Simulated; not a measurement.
# ZnCdS2: the cost of one run

Method: DFT PBE, scalar-relativistic, plane waves, PAW.

## (1) Starting point

It takes space group I-42d (No. 122, tetragonal). Conventional cell: a = 5.577 Å, b = 5.577 Å, c = 11.235 Å, α = 90.00°, β = 90.00°, γ = 90.00°. In (site symmetry -4) is surrounded by 4 S at 2.52 Å. Cu (site symmetry -4) is surrounded by 4 S at 2.33 Å. S (site symmetry 2) is surrounded by 2 Cu at 2.33 Å and 2 In at 2.52 Å.

As a file:

```
CELL_PARAMETERS angstrom
-2.78839 2.78839 5.61764
2.78839 -2.78839 5.61764
2.78839 2.78839 -5.61764
ATOMIC_POSITIONS crystal
In 0.50000 0.50000 0.00000
In 0.25000 0.75000 0.50000
Cu 0.00000 0.00000 0.00000
Cu 0.75000 0.25000 0.50000
S 0.37500 0.34502 0.47002
S 0.65498 0.12500 0.02998
S 0.87500 0.90498 0.52998
S 0.09502 0.62500 0.97002
```

This cell was relaxed beforehand with the same method: volume 21.84 Å³/atom, gap on the mesh none (metal).

## (2) The substitution Cu → Zn, In → Cd

The start of ZnCdS2: fractional positions of relaxed InCuS2, cell scaled by 0.989 to suit the new radii.

## (3) A first look at the start (ZnCdS2)

Input file input.yaml:

```yaml
crystal:
  lattice:
    - [-2.7577863097, 2.7577863097, 5.5559952311]
    - [2.7577863097, -2.7577863097, 5.5559952311]
    - [2.7577863097, 2.7577863097, -5.5559952311]
  atoms:
    - { symbol: Cd, position: [0.5, 0.5, 0.0] }
    - { symbol: Cd, position: [0.25, 0.75, 0.5] }
    - { symbol: Zn, position: [0.0, 0.0, 0.0] }
    - { symbol: Zn, position: [0.75, 0.25, 0.5] }
    - { symbol: S, position: [0.375, 0.3450189839, 0.4700189839] }
    - { symbol: S, position: [0.6549810161, 0.125, 0.0299810161] }
    - { symbol: S, position: [0.875, 0.9049810161, 0.5299810161] }
    - { symbol: S, position: [0.0950189839, 0.625, 0.9700189839] }
basis:
  ecutwfc: 420
kpoints:
  mp_grid: { grid: [6, 6, 6] }
hamiltonian:
  xc: pbe
scf:
  occupations: { method: gaussian, width: 0.1 }
output:
  forces: true
  stress: true
  eigenvalues: true
```

Launch:

```bash
$ dft run input.yaml --threads 2 --pin off --max-ram 5120MiB --backend cpu --events-out ev --progress --plain --runs-dir out
```

**Question.** How long does this run take on 2 threads of Intel Xeon 6975P-C (Granite Rapids), shared host, and how much memory does it need?

About 6.2 s, with a peak of 0.67 GiB.
